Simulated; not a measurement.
# Cd2SeS (P3m1): reference runs

Aim: a first look at Cd2SeS with PBEsol, on the cell as given and on a disturbed one.

All numbers are computed with an electronic-structure code; they aren't measurements. Logs are shortened: lines on timing, memory, paths and dates and some standing lists are left out, and cuts for length are marked.

### Step 1. Starting point

The structure is trigonal, space group P3m1 (No. 156). Conventional cell: a = 4.298 Å, b = 4.298 Å, c = 7.008 Å, α = 90.00°, β = 90.00°, γ = 120.00°. Around Cd (site symmetry 3m) lie 3 S at 2.60 Å and 1 Se at 2.69 Å. Around Cd (site symmetry 3m) lie 1 S at 2.58 Å and 3 Se at 2.66 Å. Around Se (site symmetry 3m) lie 4 Cd at 2.66 to 2.69 Å. Around S (site symmetry 3m) lie 4 Cd at 2.58 to 2.60 Å.

The cell comes from a database or a generator and needn't be the stable form of this composition.

### Step 2. Single point, PBEsol

File input.yaml:

```yaml
crystal:
  lattice:
    - [4.2976524075, 0.0, 0.0]
    - [-2.1488262038, 3.7218761616, 0.0]
    - [0.0, 0.0, 7.0078730001]
  atoms:
    - { symbol: Cd, position: [0.3333333333, 0.6666666667, 0.009644] }
    - { symbol: Cd, position: [0.0, 0.0, 0.490227] }
    - { symbol: Se, position: [0.3333333333, 0.6666666667, 0.625746] }
    - { symbol: S, position: [0.0, 0.0, 0.122382] }
kpoints:
  mp_grid: { grid: [7, 7, 4] }
scf:
  occupations: { method: fermi_dirac, width: 0.05 }
hamiltonian:
  xc: pbesol
  pseudopotentials: { kind: all_electron, lapw: { basis_error: 0.001 } }
output:
  forces: true
  stress: true
  eigenvalues: true
  populations: true
```

Potentials or basis: all-electron LAPW, scalar-relativistic.

Run with:

```console
$ dft run input.yaml --threads 2 --pin off --max-ram 8192MiB --backend cpu --events-out ev --progress --plain --runs-dir out
```

The log of the run:

```text
Warning: RAYON_NUM_THREADS=2 ignored (pool sized by the plan → 2); use --threads N
Cd: projections on atomic orbitals take those of the free atom 1s2 2s2 2p6 3s2 3p6 3d10 4s2 4p6 4d10 5s2, of charge +0.00 (hamiltonian.pseudopotentials.projection_atoms)
Se: projections on atomic orbitals take those of the free atom 1s2 2s2 2p6 3s2 3p6 3d10 4s2 4p4, of charge +0.00 (hamiltonian.pseudopotentials.projection_atoms)
S: projections on atomic orbitals take those of the free atom 1s2 2s2 2p6 3s2 3p4, of charge +0.00 (hamiltonian.pseudopotentials.projection_atoms)
LAPW: plane waves up to 8.370 Å⁻¹, error target 1.0e-3 eV per atom; small_component_spin mean_spin; S in spheres of 1.196 Å, 14 of its electrons in bands, Dirac shells []; Se in spheres of 1.275 Å, 24 of its electrons in bands, Dirac shells []; Cd in spheres of 1.382 Å, 20 of its electrons in bands, Dirac shells [] (how accurate: hamiltonian.pseudopotentials.lapw.basis_error, Limitations)
Engine: dft, aarch64-unknown-linux-gnu
Pseudopotentials: kind: all_electron
Pseudopotential: Cd, LAPW, valence charge 20, lapw/all_electron/scalar/gaussian/Cd, Koelling and Harmon's equation, gaussian nucleus
Pseudopotential: Se, LAPW, valence charge 24, lapw/all_electron/scalar/gaussian/Se, Koelling and Harmon's equation, gaussian nucleus
Pseudopotential: S, LAPW, valence charge 14, lapw/all_electron/scalar/gaussian/S, Koelling and Harmon's equation, gaussian nucleus
Functional definition: PBEsol
  exchange = pbesol_x
  correlation = pbesol_c
Crystal: 4 atoms, lattice volume = 112.093 Å³
Basis set: ecut = 266.9337878189026 eV, 1099 PW (Γ), exchange–correlation at level 2
Bands: 47, of which v1, the nominal top of the filled ones, is band 39 counted from 1 (38 counted from 0)
Symmetry: 6 space group operations
Space group: P3m1 (ITA 156), of the structure as read, at distance tolerance 4.8e-5 Å
k-points: 28 of 196 (time reversal used)
Non-local potential: Cd, projectors of the file, none
Non-local potential: Se, projectors of the file, none
Non-local potential: S, projectors of the file, none
Initial density: superposition of atomic densities (chi_scale 0.1, normalization cell, long waves kept (reshape's long-wave potential 0.13 eV rms))
Initial wavefunctions: plane waves of lowest kinetic energy (no species holds an atomic orbital)
Functional: x = pbesol(κ = 0.804, μ = 0.12345679012345678), c = pbesol(β = 0.046)
iter 1 solved again at ethr=2.97e-3 eV; its pass at ethr=1.00e-1 eV (dr2=2.32e0 eV) is discarded
SCF iter   1: F=—  HF=-381259.669013 eV  |F-HF|=—  |Δ(HF+E_count)|=         —  Δρ=3.12e-2  dr2=2.32e0  ethr=2.97e-3  ⟨swp⟩=2.0  Hψ=8463  notcnv=0
preconditioner: auto → Resta (q_TF=auto, 2.568 Å⁻¹)  ε∞=4.4  [insulator: Δε(μ)=1.100 eV  Ē_g=11.496 eV  σ=0.050 eV  W_gap=1.00  n_scr=34 (ndim 8)  ℏωp=21.0 eV  f_vac=0.206  D(μ)=0.00/eV (n_scr^D=0)  ε∞_Penn≈4.4]
SCF iter   2: F=—  HF=-381258.863425 eV  |F-HF|=—  |Δ(HF+E_count)|=   8.06e-1  Δρ=1.31e-2  dr2=3.76e-1  ethr=2.97e-3  ⟨swp⟩=2.4  Hψ=4017  notcnv=0
SCF iter   3: F=—  HF=-381258.792387 eV  |F-HF|=—  |Δ(HF+E_count)|=   7.10e-2  Δρ=7.22e-3  dr2=1.17e-1  ethr=4.82e-4  ⟨swp⟩=2.0  Hψ=3998  notcnv=0
iter 4 solved again at ethr=6.88e-6 eV; its pass at ethr=1.50e-4 eV (dr2=5.36e-3 eV) is discarded
SCF iter   4: F=—  HF=-381258.774251 eV  |F-HF|=—  |Δ(HF+E_count)|=   1.81e-2  Δρ=1.82e-3  dr2=5.35e-3  ethr=6.88e-6  ⟨swp⟩=2.0  Hψ=6693  notcnv=0
SCF iter   5: F=—  HF=-381258.772631 eV  |F-HF|=—  |Δ(HF+E_count)|=   1.62e-3  Δρ=6.03e-4  dr2=4.90e-4  ethr=6.85e-6  ⟨swp⟩=2.0  Hψ=3781  notcnv=0
SCF iter   6: F=—  HF=-381258.773058 eV  |F-HF|=—  |Δ(HF+E_count)|=   4.27e-4  Δρ=2.57e-4  dr2=1.01e-4  ethr=6.28e-7  ⟨swp⟩=3.0  Hψ=3855  notcnv=0
SCF iter   7: F=—  HF=-381258.773256 eV  |F-HF|=—  |Δ(HF+E_count)|=   1.98e-4  Δρ=8.74e-5  dr2=1.68e-5  ethr=1.30e-7  ⟨swp⟩=3.0  Hψ=3947  notcnv=0
SCF iter   8: F=—  HF=-381258.773302 eV  |F-HF|=—  |Δ(HF+E_count)|=   4.53e-5  Δρ=3.00e-5  dr2=2.72e-6  ethr=2.15e-8  ⟨swp⟩=3.0  Hψ=4037  notcnv=0
SCF iter   9: F=—  HF=-381258.773301 eV  |F-HF|=—  |Δ(HF+E_count)|=   3.61e-7  Δρ=1.79e-5  dr2=6.73e-7  ethr=3.49e-9  ⟨swp⟩=3.0  Hψ=4177  notcnv=0
SCF iter  10: F=—  HF=-381258.773302 eV  |F-HF|=—  |Δ(HF+E_count)|=   9.19e-7  Δρ=6.40e-6  dr2=9.74e-8  ethr=8.63e-10  ⟨swp⟩=3.0  Hψ=3975  notcnv=0
SCF iter  11: F=-381258.773302 eV  HF=-381258.773302 eV  |F-HF|=2.74e-8  |Δ(HF+E_count)|=   6.69e-9  Δρ=3.75e-6  dr2=3.39e-8  ethr=1.25e-10  ⟨swp⟩=3.0  Hψ=3892  notcnv=0
SCF 1 converged in 11 iterations: F = -381258.773302 eV  dr2 = 3.39e-8
SCF converged after 11 iterations
Free energy (F): -381258.773302 eV
Harris-Foulkes:  -381258.773302 eV  (|F-HF|=2.74e-8)
Internal energy: -381258.773255 eV  (E = F + TS)
E sigma→0 (E₀):  -381258.773278 eV
Entropy (-TS):   -0.000048 eV (-0.012 meV/atom)
Fermi energy:    7.425958 eV
--- Per-component energies (eV) ---
  E_band       = -3880.109874
  E_kinetic    = 397306.252666
  E_xc         = -11305.788951
  E_electrostatic = -767259.236970  (all electrons and nuclei)
  E_smearing   = -0.000048  (= −TS)
  E_closure    = 0.000000  (closes the sum)
  E_atoms      = -381245.871607  (free atoms, spherical and without spin; not in F)
  Σ components = -381258.773302   (vs F -381258.773302, Δ=0.00e0)
  Basis errors (estimates in eV, not in F): energy 3.6e-4 per atom: plane waves 3.2e-4 (1.9e-4 summed), levels above the bands 1.5e-71, relativity 1.1e-8, radial functions 3.8e-5, core shells 5.8e-7; eigenvalues (radial functions only) 1.4e-6; not estimated: angular momenta, meshes, grids; target (lapw.basis_error) 1.0e-3; muffin-tin radii S 1.196 Å, Se 1.275 Å, Cd 1.382 Å
--- Forces (eV/Å), atoms counted from 1 ---
  atom   1  Cd    -0.00000000    -0.00000000     0.02778821
  atom   2  Cd     0.00000000     0.00000000    -0.03101201
  atom   3  Se    -0.00000000    -0.00000000    -0.00258728
  atom   4  S      0.00000000     0.00000000     0.00582585
  max |Σ_I F_I| component: 1.48e-5 eV/Å
--- Stress (GPa, compression-positive) ---
       -2.931367      -0.000000      -0.000000
       -0.000000      -2.931367      -0.000000
       -0.000000      -0.000000      -2.937575
  P = ⅓ Tr σ = -2.9334 GPa (-29.334 kbar)
--- Band table (eV; the first three rows and the last of 28) ---
  k-point 0: bands = ["-199.3076", "-197.1897", "-142.2511", "-142.2511", "-142.2437", "-138.9783", "-138.9682", "-138.9682", "-94.2856", "-94.1943", "-55.3948", "-55.3826", "-55.3826", "-55.2987", "-55.2987", "-55.2869", "-39.4098", "-39.4059", "-39.4059", "-39.3985", "-39.3985", "-5.1699", "-4.7791", "-0.6238", "-0.6238", "-0.6072", "-0.5066", "-0.5066", "-0.3011", "-0.3011", "-0.1969", "-0.1969", "0.0459", "2.9045", "6.2371", "6.2371", "6.9532", "7.1147", "7.1147", "7.6769", "9.3645", "13.0904", "13.0904", "13.3830", "14.1738", "14.1738", "14.3694"]
  k-point 1: bands = ["-199.3076", "-197.1897", "-142.2511", "-142.2511", "-142.2437", "-138.9783", "-138.9682", "-138.9682", "-94.2856", "-94.1943", "-55.3948", "-55.3826", "-55.3826", "-55.2987", "-55.2987", "-55.2869", "-39.4098", "-39.4059", "-39.4059", "-39.3985", "-39.3985", "-5.1208", "-4.8265", "-0.6209", "-0.6209", "-0.5671", "-0.5147", "-0.5147", "-0.2928", "-0.2928", "-0.2006", "-0.2006", "-0.1365", "3.4011", "5.8696", "6.3050", "6.3050", "7.0336", "7.0336", "8.6513", "9.4498", "12.8799", "13.1658", "13.1658", "13.7788", "13.9102", "13.9102"]
  k-point 2: bands = ["-199.3076", "-197.1897", "-142.2511", "-142.2511", "-142.2437", "-138.9783", "-138.9682", "-138.9682", "-94.2856", "-94.1943", "-55.3948", "-55.3826", "-55.3826", "-55.2987", "-55.2987", "-55.2869", "-39.4098", "-39.4059", "-39.4059", "-39.3985", "-39.3985", "-5.0434", "-4.9022", "-0.6175", "-0.6175", "-0.5233", "-0.5233", "-0.4498", "-0.3758", "-0.2838", "-0.2838", "-0.2053", "-0.2053", "4.4548", "4.6095", "6.3922", "6.3922", "6.9332", "6.9332", "9.2663", "9.5513", "12.5959", "13.0676", "13.3790", "13.3790", "13.5321", "13.5321"]
  k-point 27: bands = ["-199.3076", "-197.1897", "-142.2511", "-142.2511", "-142.2437", "-138.9783", "-138.9682", "-138.9682", "-94.2856", "-94.1943", "-55.3948", "-55.3827", "-55.3827", "-55.2989", "-55.2988", "-55.2868", "-39.4097", "-39.4060", "-39.4059", "-39.3985", "-39.3985", "-4.7729", "-4.6584", "-0.4926", "-0.4839", "-0.4497", "-0.4108", "-0.3111", "-0.3018", "-0.2502", "-0.2204", "0.1353", "0.1387", "3.1379", "3.2675", "4.7570", "5.0654", "5.8574", "6.0848", "10.8012", "10.8628", "12.4770", "12.7433", "13.1701", "13.5389", "15.0972", "15.3168"]
--- Löwdin populations: 4 sites ---
  site symbol       q [e]
     0     Cd     46.7635
     1     Cd     46.7794
     2     Se     35.0275
     3      S     17.0506
  spilling = 0.002596 (of n_electrons = 146.000000)
```

Run time: 39 s. Hardware: 2 threads of Arm Neoverse V2, shared host; peak memory 0.49 GiB.

Results:

```
Free energy            : -381258.7733 eV
Pressure               : -2.9 GPa
Largest force          : 0.031 eV/Å
Band gap on the k mesh : 0.56 eV, direct
Loewdin charges        : Cd +1.24, +1.22; Se -1.03; S -1.05 e
```

Forces on the atoms (eV/Å):
```
Cd   0.000  0.000  0.028
Cd   0.000  0.000 -0.031
Se   0.000  0.000 -0.003
S    0.000  0.000  0.006
```

Levels at points of the mesh, in eV from the valence-band top:
```csv
k point,band 36,band 37,band 38,band 39,band 40,band 41,band 42,band 43
"(0.00, 0.00, 0.00)",-0.88,-0.16,0.00,0.00,0.56,2.25,5.98,5.98
"(0.00, 0.00, -0.50)",-0.72,-0.72,-0.18,-0.18,2.15,2.44,5.48,5.95
```

Caveat: the atomic charges don't sum to the cell's charge.

### Step 3. Equation of state, PBEsol

Potentials or basis: all-electron LAPW, scalar-relativistic.

No new run: the results of the series are fitted here.

What came out:

| Property | Result |
| --- | --- |
| Equilibrium volume | 26.39 Å³/atom (rough: see the caveat) |
| Bulk modulus at fixed shape and positions | 56 GPa (rough) |

Energy against volume, from the lowest point:
```tsv
volume (Å³/atom)	energy (meV/atom)
26.342	0.00
26.902	1.64
27.463	7.04
28.023	15.77
28.584	27.46
29.144	41.77
29.705	58.38
```

Caveat: the minimum lies near or beyond the end of the volumes run; the cell was scaled at fixed shape and fractional positions, which overstates the stiffness of a crystal with free parameters, most of all of layers and chains.

### Step 4. Single point, PBEsol (atoms moved at random, drawn with an rms of 0.05 Å)

File input.yaml:

```yaml
crystal:
  lattice:
    - [4.2976524075, 0.0, 0.0]
    - [-2.1488262038, 3.7218761616, 0.0]
    - [0.0, 0.0, 7.0078730001]
  atoms:
    - { symbol: Cd, position: [0.325889, 0.665157, 0.01239] }
    - { symbol: Cd, position: [-0.002435, 0.002646, 0.495911] }
    - { symbol: Se, position: [0.343406, 0.663382, 0.624251] }
    - { symbol: S, position: [0.007799, -0.004896, 0.121211] }
kpoints:
  mp_grid: { grid: [7, 7, 4] }
scf:
  occupations: { method: fermi_dirac, width: 0.05 }
hamiltonian:
  xc: pbesol
  pseudopotentials: { kind: all_electron, lapw: { basis_error: 0.001 } }
output:
  forces: true
  stress: true
  eigenvalues: true
  populations: true
```

Potentials or basis: all-electron LAPW, scalar-relativistic.

Run with:

```console
$ dft run input.yaml --threads 2 --pin off --max-ram 8192MiB --backend cpu --events-out ev --progress --plain --runs-dir out
```

The log of the run:

```text
Warning: RAYON_NUM_THREADS=2 ignored (pool sized by the plan → 2); use --threads N
Cd: projections on atomic orbitals take those of the free atom 1s2 2s2 2p6 3s2 3p6 3d10 4s2 4p6 4d10 5s2, of charge +0.00 (hamiltonian.pseudopotentials.projection_atoms)
Se: projections on atomic orbitals take those of the free atom 1s2 2s2 2p6 3s2 3p6 3d10 4s2 4p4, of charge +0.00 (hamiltonian.pseudopotentials.projection_atoms)
S: projections on atomic orbitals take those of the free atom 1s2 2s2 2p6 3s2 3p4, of charge +0.00 (hamiltonian.pseudopotentials.projection_atoms)
LAPW: plane waves up to 8.619 Å⁻¹, error target 1.0e-3 eV per atom; small_component_spin mean_spin; S in spheres of 1.182 Å, 14 of its electrons in bands, Dirac shells []; Se in spheres of 1.249 Å, 24 of its electrons in bands, Dirac shells []; Cd in spheres of 1.347 Å, 20 of its electrons in bands, Dirac shells [] (how accurate: hamiltonian.pseudopotentials.lapw.basis_error, Limitations)
[... 66 lines left out ...]
  k-point 2: bands = ["-199.3335", "-197.1602", "-142.2292", "-142.2181", "-142.2105", "-139.0027", "-139.0000", "-138.9899", "-94.2759", "-94.2165", "-55.3863", "-55.3750", "-55.3694", "-55.3218", "-55.3198", "-55.3098", "-39.4376", "-39.4365", "-39.4272", "-39.4247", "-39.4245", "-5.0964", "-4.8712", "-0.6436", "-0.6052", "-0.5819", "-0.5496", "-0.4154", "-0.3720", "-0.2749", "-0.2731", "-0.2275", "-0.2209", "4.5240", "4.6414", "6.3540", "6.4874", "6.8497", "6.9721", "9.2642", "9.5057", "12.5619", "13.0345", "13.2555", "13.3650", "13.5508", "13.6376"]
  k-point 98: bands = ["-199.3335", "-197.1602", "-142.2292", "-142.2181", "-142.2105", "-139.0027", "-139.0000", "-138.9899", "-94.2759", "-94.2165", "-55.3863", "-55.3752", "-55.3696", "-55.3219", "-55.3199", "-55.3098", "-39.4377", "-39.4365", "-39.4272", "-39.4247", "-39.4245", "-4.8903", "-4.6607", "-0.5356", "-0.5059", "-0.4439", "-0.4286", "-0.3269", "-0.3043", "-0.2679", "-0.2268", "-0.1250", "0.1255", "3.3303", "3.7475", "4.9827", "5.2056", "5.9478", "6.2203", "10.3531", "11.0901", "12.0538", "12.6265", "13.4350", "13.8344", "14.6375", "15.5011"]
--- Löwdin populations: 4 sites ---
  site symbol       q [e]
     0     Cd     46.7635
     1     Cd     46.7785
     2     Se     35.0276
     3      S     17.0521
  spilling = 0.002591 (of n_electrons = 146.000000)
```

populations.tsv:

```text
# site	symbol	l	j	q
# orbitals = lowdin
# n_electrons = 146.000000
# spilling = 0.002591
# projection_atom_Cd: 1s2 2s2 2p6 3s2 3p6 3d10 4s2 4p6 4d10 5s2
# projection_atom_Se: 1s2 2s2 2p6 3s2 3p6 3d10 4s2 4p4
# projection_atom_S: 1s2 2s2 2p6 3s2 3p4
0	Cd	0_1S	-	1.999999
0	Cd	0_2S	-	1.999983
0	Cd	0_3S	-	1.999724
0	Cd	0_4S	-	1.995493
0	Cd	0_5S	-	0.786937
0	Cd	1_2P	-	6.000000
0	Cd	1_3P	-	5.999993
0	Cd	1_4P	-	5.999518
0	Cd	2_3D	-	9.999997
0	Cd	2_4D	-	9.981882
1	Cd	0_1S	-	1.999999
1	Cd	0_2S	-	1.999980
1	Cd	0_3S	-	1.999665
1	Cd	0_4S	-	1.994585
1	Cd	0_5S	-	0.803547
1	Cd	1_2P	-	6.000000
1	Cd	1_3P	-	5.999993
1	Cd	1_4P	-	5.999485
1	Cd	2_3D	-	9.999997
1	Cd	2_4D	-	9.981264
2	Se	0_1S	-	1.999998
2	Se	0_2S	-	1.999937
2	Se	0_3S	-	1.998668
2	Se	0_4S	-	1.905714
2	Se	1_2P	-	5.999998
2	Se	1_3P	-	5.999704
2	Se	1_4P	-	5.123711
2	Se	2_3D	-	9.999825
3	S	0_1S	-	1.999982
3	S	0_2S	-	1.998837
3	S	0_3S	-	1.895640
3	S	1_2P	-	5.999844
3	S	1_3P	-	5.157809
```

Wall time 2.4 min (2 threads of Arm Neoverse V2, shared host); peak memory 1 GiB.

Results:

| Property | Result |
| --- | --- |
| Free energy | -381258.7445 eV |
| Pressure | -2.8 GPa |
| Largest force | 0.409 eV/Å |
| Band gap on the k mesh | 0.57 eV, direct |
| Loewdin charges | Cd +1.24, +1.22; Se -1.03; S -1.05 e |

Forces in eV/Å, atoms in the order of the input:
```
Cd   0.283 -0.078 -0.057
Cd   0.304 -0.080 -0.262
Se  -0.303  0.072  0.160
S   -0.284  0.086  0.159
```

Stress tensor (GPa, compression positive):
```
-2.52  0.14 -0.52
 0.14 -2.45  0.14
-0.52  0.14 -3.39
```

Levels at points of the mesh, in eV from the valence-band top:
| k point | band 36 | band 37 | band 38 | band 39 | band 40 | band 41 | band 42 | band 43 |
| --- | --- | --- | --- | --- | --- | --- | --- | --- |
| (0.00, 0.00, 0.00) | -0.82 | -0.16 | -0.07 | 0.00 | 0.57 | 2.17 | 5.94 | 5.98 |
| (0.00, 0.00, -0.50) | -0.77 | -0.64 | -0.28 | -0.16 | 2.14 | 2.38 | 5.43 | 5.91 |

Caveat: the atomic charges don't sum to the cell's charge.

### Step 5. Overview

| task | cell | cutoff (eV) | gap on the mesh (eV) | pressure (GPa) | largest force (eV/Å) |
| --- | --- | --- | --- | --- | --- |
| single point | as given | 267 | 0.56 | -2.9 | 0.03 |
| equation of state | as given | - | - | - | - |
| single point | atoms moved at random, drawn with an rms of 0.05 Å | 283 | 0.57 | -2.8 | 0.41 |

Alike in all rows: level PBEsol; potentials or basis all-electron LAPW, scalar-relativistic; no spin polarisation; k mesh 7 × 7 × 4; smearing fermi-dirac 0.05 eV; basis error allowed 0.001 eV/atom.

Caveats: the minimum lies near or beyond the end of the volumes run (some runs); the cell was scaled at fixed shape and fractional positions, which overstates the stiffness of a crystal with free parameters, most of all of layers and chains (some runs).

Compare energies only between runs with the same functional and basis.
